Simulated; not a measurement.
PbO (Litharge), 4 atoms in the cell. Symmetry: P4/nmm, No. 129, tetragonal system. The conventional cell has a = 3.990 Å, b = 3.990 Å, c = 5.010 Å, α = 90.00°, β = 90.00°, γ = 90.00°. Around Pb (site symmetry 4mm) lie 4 O at 2.33 Å. Around O (site symmetry -4m2) lie 4 Pb at 2.33 Å. 

```yaml
Program: an electronic-structure code
Task: relaxation of cell and atoms
Functional: PBE0
Potentials_or_basis: built-in PAW
Cutoff: "420 eV (not typed: the program's choice for these potentials)"
k_mesh: 4 × 4 × 4
Occupations: fermi-dirac, width 0.05 eV
Spin: no spin polarisation
```

Hardware: 1 × NVIDIA H100 80GB HBM3 with 2 threads of AMD EPYC 7R13 Processor (Zen 3), on a shared host.

Question: How long does it take, and how much memory?

Answer: Run time: 4.1 min on 1 × NVIDIA H100 80GB HBM3 with 2 threads of AMD EPYC 7R13 Processor (Zen 3), on a shared host, peak memory 2.4 GiB. Counts: scf iterations 290, plane waves 1739, k points 18, bands 24, ion steps 15.
